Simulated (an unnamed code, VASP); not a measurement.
**One calculation of HgS, two programs**

File POSCAR:

```
HgS
1.0
    0.0000000000      2.9258500000      2.9258500000
    2.9258500000      0.0000000000      2.9258500000
    2.9258500000      2.9258500000      0.0000000000
Hg S
1 1
Direct
    0.0000000000      0.0000000000      0.0000000000
    0.7500000000      0.7500000000      0.7500000000
```

Contents of INCAR.step1:

```
ALGO = Normal
EDIFF = 1E-5
ENCUT = 520
GGA = PE
ISIF = 2
ISMEAR = -1
LASPH = T
LCHARG = F
LREAL = F
LWAVE = T
NBANDS = 16
NELM = 60
PREC = Accurate
SIGMA = 0.05
```

Contents of INCAR.step2:

```
AEXX = 0.1
ALGO = Normal
EDIFF = 1E-6
ENCUT = 520
HFRCUT = -1
ISIF = 2
ISMEAR = -1
ISTART = 1
LASPH = T
LCHARG = F
LHFCALC = T
LMIXTAU = T
LREAL = F
LWAVE = F
METAGGA = R2SCAN
NBANDS = 16
NELM = 60
PREC = Accurate
PRECFOCK = Fast
SIGMA = 0.05
```

Contents of KPOINTS:

```
k-points
0
Gamma
  4 4 4
```

File KPOINTS_OPT:

```
path GXWKGLUWLK,UX
12
line-mode
reciprocal
 0.0000000000  0.0000000000  0.0000000000  G
 0.5000000000  0.0000000000  0.5000000000  X

 0.5000000000  0.0000000000  0.5000000000  X
 0.5000000000  0.2500000000  0.7500000000  W

 0.5000000000  0.2500000000  0.7500000000  W
 0.3750000000  0.3750000000  0.7500000000  K

 0.3750000000  0.3750000000  0.7500000000  K
 0.0000000000  0.0000000000  0.0000000000  G

 0.0000000000  0.0000000000  0.0000000000  G
 0.5000000000  0.5000000000  0.5000000000  L

 0.5000000000  0.5000000000  0.5000000000  L
 0.6250000000  0.2500000000  0.6250000000  U

 0.6250000000  0.2500000000  0.6250000000  U
 0.5000000000  0.2500000000  0.7500000000  W

 0.5000000000  0.2500000000  0.7500000000  W
 0.5000000000  0.5000000000  0.5000000000  L

 0.5000000000  0.5000000000  0.5000000000  L
 0.3750000000  0.3750000000  0.7500000000  K

 0.6250000000  0.2500000000  0.6250000000  U
 0.5000000000  0.0000000000  0.5000000000  X
```

input.yaml

```yaml
crystal:
  lattice:
    - [0.0, 2.92585, 2.92585]
    - [2.92585, 0.0, 2.92585]
    - [2.92585, 2.92585, 0.0]
  atoms:
    - { symbol: Hg, position: [0.0, 0.0, 0.0] }
    - { symbol: S, position: [0.75, 0.75, 0.75] }
hamiltonian:
  xc: r2scanh
  pseudopotentials: { kind: paw }
kpoints:
  mp_grid: { grid: [4, 4, 4] }
  band_path:
    path:
      - [[0.0, 0.0, 0.0], [0.5, 0.0, 0.5], [0.5, 0.25, 0.75], [0.375, 0.375, 0.75], [0.0, 0.0, 0.0], [0.5, 0.5, 0.5], [0.625, 0.25, 0.625], [0.5, 0.25, 0.75], [0.5, 0.5, 0.5], [0.375, 0.375, 0.75]]
      - [[0.625, 0.25, 0.625], [0.5, 0.0, 0.5]]
    npoints: 4
scf:
  occupations: { method: fermi_dirac, width: 0.05 }
  n_extra_bands: 6
output:
  forces: true
  stress: true
  eigenvalues: true
  fatbands: false
  write_density: true
  write_potential: true
  elf: true
  volumetric_format: npy
```

Measurements of this composition are mostly on another form, of space group No. 152.

Alike in both runs: task band structure; functional r2SCANh; k mesh 4 × 4 × 4; occupations fermi-dirac, width 0.05 eV; no spin polarisation.

|  | VASP | unnamed code |
| --- | --- | --- |
| version | VASP 6.6.1 | unnamed code |
| potentials or method | VASP PAW PBE potentials, release 64 (Hg, S) | unnamed-code PAW |
| plane-wave cutoff (eV) | 520 | 500 |
| valence electrons in the cell | 18 | 26 |

The unnamed code gave:

```
gap on the k mesh at the Fermi level (eV) : 0.38
least direct gap on the mesh (eV)         : 0.38
gap along the band path (eV)              : 0.38
pressure (GPa)                            : 2.2
```

Problem. Estimate VASP's values.

Solution. gap on the k mesh at the Fermi level (eV): 0.38; least direct gap on the mesh (eV): 0.38; gap along the band path (eV): 0.38; pressure (GPa): 2.4.

With one functional, cell and mesh, what is left measures potentials, basis and numerics. The two sets of potentials don't hold the same shells in valence.

Caveats: the k mesh is coarse (spacing up to 0.46 Å⁻¹), so the values aren't converged, least of all with exact exchange; spin-orbit coupling is left out, which moves the levels of the heavy elements; the PAW data sets were made with another functional, which shifts forces and pressure a little (VASP); the PAW data sets come from PBE, with cores solved anew for the run's functional, which leaves a small shift of forces and pressure (unnamed code); the thresholds are loose for stress (unnamed code).

How long it took:

- unnamed code: 135 s of wall time on 2 threads of an Intel Xeon at 2.7 GHz, started by `dft run input.yaml --threads 2 --pin off --max-ram 5632MiB --backend cpu --events-out ev --progress --plain --runs-dir out`.

Each run was timed once on a shared host, so it is rough. A time includes anything else that the run computed. The unnamed code was a development build.
